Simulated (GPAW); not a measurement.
Runs of GPAW 26.7.0 on LiF. Symmetry: Pm-3m, No. 221, cubic system. The conventional cell has a = 2.560 Å, b = 2.560 Å, c = 2.560 Å, α = 90.00°, β = 90.00°, γ = 90.00°. Around F (site symmetry m-3m) lie 8 Li at 2.22 Å. Around Li (site symmetry m-3m) lie 8 F at 2.22 Å. Measurements of this composition are mostly on another form, of space group No. 225.

| task | level | potentials or basis | cell | smearing | optimizer | fmax | max steps | convergence | band path | gap on the mesh (eV) | pressure (GPa) |
| --- | --- | --- | --- | --- | --- | --- | --- | --- | --- | --- | --- |
| single point | PBE | GPAW PAW data sets (gpaw-data 1.2.1), pw | as given | gaussian 0.05 eV | - | - | - | - | - | 7.47 | (b) |
| relaxation of cell and atoms | LDA | the program's PAW data sets (release 1.2.1) made for this functional, pw | relaxed | gaussian 0.1 eV | FIRE | 0.02 eV/Å | 60 | density=1e-05 forces=0.0001 | - | 8.26 | 0.1 |
| single point | LDA | the program's PAW data sets (release 1.2.1) made for this functional, pw | as given | gaussian 0.05 eV | - | - | - | - | - | 7.27 | -8.2 |
| band structure | RPBE+D3(BJ) | the program's PAW data sets (release 1.2.1) made for this functional, pw | as given | gaussian 0.1 eV | - | - | - | - | GXMGRX,MR | 7.69 | -12.2 |
| single point | RPBE | the program's PAW data sets (release 1.2.1) made for this functional, pw | as given | gaussian 0.1 eV | - | - | - | - | - | 7.69 | (a) |

Alike in all rows: no spin polarisation; k mesh 10 × 10 × 10; cutoff (eV) 800.

Fill in the values left out.

(a) 2.3; (b) -1.2.

Caveats: the real-space grid changes only in steps as the cell moves (some runs).

A k mesh can miss the band edges.

Wall time of the runs with 2 atoms in the input: LDA single point, 11 s; PBE single point, 11 s; RPBE single point, 13 s; RPBE+D3(BJ) band structure, 25 s; LDA cell relaxation, 67 s. They ran on one thread of Arm Neoverse V1. The times give a sense of scale, and aren't a controlled comparison. The hosts were shared with other jobs, which can slow a run.
